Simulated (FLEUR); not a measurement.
# Al2Ru (I4/mmm) in FLEUR: a series of runs, part 2 of 2

FLEUR MaX-R8.1 (later development tree).

## Step 3: Equation of state, r2SCAN, 12.88 Å³/atom (volume scaled by 0.94)

Changes to inp.xml since step 2:

```diff
@@ -6,3 +6,3 @@
    <calculationSetup>
-      <cutoffs Kmax="5.05" Gmax="15.7" GmaxXC="15.7" numbands="0"/>
+      <cutoffs Kmax="5.21" Gmax="16.2" GmaxXC="16.2" numbands="0"/>
       <scfLoop itmax="80" minDistance="0.0001" maxIterBroyd="30" imix="Anderson" alpha="0.05" precondParam="0.0" spinf="2.0" sdNocoIR="T"/>
@@ -27,3 +27,3 @@
       <xi:include xmlns:xi="http://www.w3.org/2001/XInclude" href="sym.xml"> </xi:include>
-      <bulkLattice scale="1.0">
+      <bulkLattice scale="0.9795861087">
          <bravaisMatrix>
@@ -37,3 +37,3 @@
       <species name="Ruthenium (Ru)" element="Ru" atomicNumber="44">
-         <mtSphere radius="2.58" gridPoints="853" logIncrement="0.015"/>
+         <mtSphere radius="2.51" gridPoints="853" logIncrement="0.015"/>
          <atomicCutoffs lmax="10" lnonsphr="10"/>
@@ -54,3 +54,3 @@
       <species name="Aluminum (Al)" element="Al" atomicNumber="13">
-         <mtSphere radius="1.94" gridPoints="641" logIncrement="0.018"/>
+         <mtSphere radius="1.88" gridPoints="641" logIncrement="0.018"/>
          <atomicCutoffs lmax="8" lnonsphr="8"/>
```

Potentials or basis: all-electron, FLAPW.

Started as:

```bash
$ inpgen -f crystal.txt -profile fastHighL
$ # inp.xml edited to the form shown
$ fleur_MPI
```

It took 8.5 min on 1 thread of Arm Neoverse V2, shared host; peak memory 0.14 GiB.

It converged, with:

```
Free energy                                           : -136545.0129 eV
Band gap on the k mesh                                : none (metal or under the smearing width)
Valence electrons inside the program's atomic spheres : Ru 15.04; Al 8.77 (radii Ru 2.51, Al 1.88 bohr)
```

Caveat: the meta-GGA is that of a development version, with a GGA for the radial functions and cores and without core tails.

## Step 4: Equation of state, r2SCAN, 13.16 Å³/atom (volume scaled by 0.96)

Changes to inp.xml since step 3:

```diff
@@ -27,3 +27,3 @@
       <xi:include xmlns:xi="http://www.w3.org/2001/XInclude" href="sym.xml"> </xi:include>
-      <bulkLattice scale="0.9795861087">
+      <bulkLattice scale="0.9864848297">
          <bravaisMatrix>
```

Started as:

```bash
$ inpgen -f crystal.txt -profile fastHighL
$ # inp.xml edited to the form shown
$ fleur_MPI
```

It took 8.8 min on 1 thread of Arm Neoverse V2, shared host; peak memory 0.14 GiB.

The run converged. Its results:

```
Free energy                                           : -136545.0696 eV
Band gap on the k mesh                                : none (metal or under the smearing width)
Valence electrons inside the program's atomic spheres : Ru 14.99; Al 8.76 (radii Ru 2.51, Al 1.88 bohr)
```

Caveat: the meta-GGA is that of a development version, with a GGA for the radial functions and cores and without core tails.

## Step 5: Equation of state, r2SCAN, 13.71 Å³/atom

Changes to inp.xml since step 4:

```diff
@@ -27,3 +27,3 @@
       <xi:include xmlns:xi="http://www.w3.org/2001/XInclude" href="sym.xml"> </xi:include>
-      <bulkLattice scale="0.9864848297">
+      <bulkLattice scale="1.0000000000">
          <bravaisMatrix>
```

Started as:

```bash
$ inpgen -f crystal.txt -profile fastHighL
$ # inp.xml edited to the form shown
$ fleur_MPI
```

Run time: 9.3 min. Hardware: 1 thread of Arm Neoverse V2, shared host; peak memory 0.16 GiB.

The run converged. Its results:

- Free energy: -136545.1140 eV
- Band gap on the k mesh: none (metal or under the smearing width)
- Valence electrons inside the program's atomic spheres: Ru 14.91; Al 8.73 (radii Ru 2.51, Al 1.88 bohr)

Caveat: the meta-GGA is that of a development version, with a GGA for the radial functions and cores and without core tails.

## Step 6: Equation of state, r2SCAN, 14.25 Å³/atom (volume scaled by 1.04)

Changes to inp.xml since step 5:

```diff
@@ -27,3 +27,3 @@
       <xi:include xmlns:xi="http://www.w3.org/2001/XInclude" href="sym.xml"> </xi:include>
-      <bulkLattice scale="1.0000000000">
+      <bulkLattice scale="1.0131594038">
          <bravaisMatrix>
```

Potentials or basis: all-electron, FLAPW.

Started as:

```bash
$ inpgen -f crystal.txt -profile fastHighL
$ # inp.xml edited to the form shown
$ fleur_MPI
```

Wall time 10 min (1 thread of Arm Neoverse V2, shared host); peak memory 0.16 GiB.

Results (log left out):

```
Free energy                                           : -136545.0808 eV
Band gap on the k mesh                                : none (metal or under the smearing width)
Valence electrons inside the program's atomic spheres : Ru 14.83; Al 8.70 (radii Ru 2.51, Al 1.88 bohr)
```

Caveat: the meta-GGA is that of a development version, with a GGA for the radial functions and cores and without core tails.

## Step 7: Equation of state, r2SCAN, 14.53 Å³/atom (volume scaled by 1.06)

Changes to inp.xml since step 6:

```diff
@@ -27,3 +27,3 @@
       <xi:include xmlns:xi="http://www.w3.org/2001/XInclude" href="sym.xml"> </xi:include>
-      <bulkLattice scale="1.0131594038">
+      <bulkLattice scale="1.0196128224">
          <bravaisMatrix>
```

Started as:

```bash
$ inpgen -f crystal.txt -profile fastHighL
$ # inp.xml edited to the form shown
$ fleur_MPI
```

Wall time 10 min (1 thread of Arm Neoverse V2, shared host); peak memory 0.16 GiB.

The run converged. Its results:

| Item | Value |
| --- | --- |
| Free energy | -136545.0398 eV |
| Band gap on the k mesh | none (metal or under the smearing width) |
| Valence electrons inside the program's atomic spheres | Ru 14.80; Al 8.69 (radii Ru 2.51, Al 1.88 bohr) |

Caveat: the meta-GGA is that of a development version, with a GGA for the radial functions and cores and without core tails.

## Step 8: Equation of state, r2SCAN

No new run: the results of the series are fitted here.

What came out:

```yaml
Equilibrium_volume: 13.73 Å³/atom
Bulk_modulus_at_fixed_shape_and_positions: 187 GPa
```

Energy against volume, from the lowest point:
| volume (Å³/atom) | energy (meV/atom) |
| --- | --- |
| 12.884 | 33.69 |
| 13.158 | 14.78 |
| 13.706 | 0.00 |
| 14.255 | 11.07 |
| 14.529 | 24.71 |

Caveat: the meta-GGA is that of a development version, with a GGA for the radial functions and cores and without core tails; the cell was scaled at fixed shape and fractional positions, which overstates the stiffness of a crystal with free parameters, most of all of layers and chains.
